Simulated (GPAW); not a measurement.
Set up this calculation in GPAW 26.7.0, as an ASE script.

```
Task                      : band structure
Functional                : TASK
Potentials or basis       : GPAW PAW data sets (gpaw-data 1.2.1)
Cutoff                    : 600 eV
Basis                     : pw
k mesh                    : 6 × 6 × 6
Occupations               : fermi-dirac, width 0.05 eV
Spin                      : spin-orbit coupling, no magnetisation
Maxiter                   : 150
Band path                 : GXWKGLUWLK,UX
Band points               : 60
spin axis theta (degrees) : 90
spin axis phi (degrees)   : 45
Soc after scf             : second variation without the xc potential
```

The structure of InTe lies in InTe.cif:

```cif
data_InTe
_cell_length_a 4.35577777
_cell_length_b 4.35577777
_cell_length_c 4.35577777
_cell_angle_alpha 60.00000000
_cell_angle_beta 60.00000000
_cell_angle_gamma 60.00000000
_space_group_name_H-M_alt 'P1'
_space_group_name_Hall 'P 1'
_space_group_IT_number 1
loop_
_space_group_symop_operation_xyz
'x,y,z'
loop_
_atom_site_label
_atom_site_type_symbol
_atom_site_symmetry_multiplicity
_atom_site_Wyckoff_symbol
_atom_site_fract_x
_atom_site_fract_y
_atom_site_fract_z
_atom_site_occupancy
Te1 Te 1 a 0.5000000000 0.5000000000 0.5000000000 1
In1 In 1 a 0.0000000000 0.0000000000 0.0000000000 1
```

The input as run:

run.py

```python
import numpy as np
from ase.dft.bandgap import bandgap
from ase.io import read, write
from ase.units import GPa
from gpaw import GPAW, PW
from gpaw.spinorbit import soc_eigenstates

atoms = read('InTe.cif')

calc = GPAW(mode=PW(600),
            xc='MGGA_X_TASK+LDA_C_PW',
            kpts={'size': (6, 6, 6), 'gamma': True},
            occupations={'name': 'fermi-dirac', 'width': 0.05},
            nbands=18,
            convergence={'density': 1e-05, 'energy': 1e-05},
            maxiter=150,
            txt='gpaw.txt')
atoms.calc = calc
energy = atoms.get_potential_energy()
forces = atoms.get_forces()
stress = atoms.get_stress()
calc.write('gs.gpw')
write('result.traj', atoms)
print(f'Energy: {energy:.6f} eV')
print('Forces (eV/A):')
print(forces.round(4))
print('Stress (GPa):', (stress / GPa).round(3))
print('Fermi level:', round(calc.get_fermi_level(), 4), 'eV')
print(f'Gap: {bandgap(calc)[0]:.4f} eV, direct: {bandgap(calc, direct=True)[0]:.4f} eV')

path = atoms.cell.bandpath('GXWKGLUWLK,UX', npoints=60, eps=1e-4)
bs_calc = calc.fixed_density(kpts=path, symmetry='off', nbands=30,
                             convergence={'bands': 'CBM+6.0', 'eigenstates': 1e-6}, txt='bands.txt')
bs = bs_calc.band_structure()
bs.write('bs.json')
print(f'Gap on the path: {bandgap(bs_calc)[0]:.4f} eV')

soc = soc_eigenstates(bs_calc, theta=90, phi=45, ignore_xc_potential=True)
np.savetxt('soc_bands.dat', soc.eigenvalues(), fmt='%.4f')
mesh = soc_eigenstates('gs.gpw', theta=90, phi=45, ignore_xc_potential=True)
np.savetxt('soc_mesh.dat', mesh.eigenvalues(), fmt='%.4f')
print('Fermi level with spin-orbit coupling:', round(mesh.fermi_level, 4), 'eV')
```

Potentials or basis: GPAW PAW data sets (gpaw-data 1.2.1), pw.

The run is started by

```sh
$ OMP_NUM_THREADS=1 python run.py
```

Results of the run:

```
Pressure                : 6.1 GPa
Band gap along the path : none (metal or under the smearing width)
```

Caveat: spin-orbit coupling was added after a scalar SCF, so levels and gaps hold it while energy, forces, pressure and moments don't; this program's spin-orbit splittings come out too wide for heavy elements; the PAW data sets were made with another functional, which shifts forces and pressure a little.

Run time: 100 s on 1 thread of Arm Neoverse V2, with other jobs on the host, peak memory 0.42 GiB.
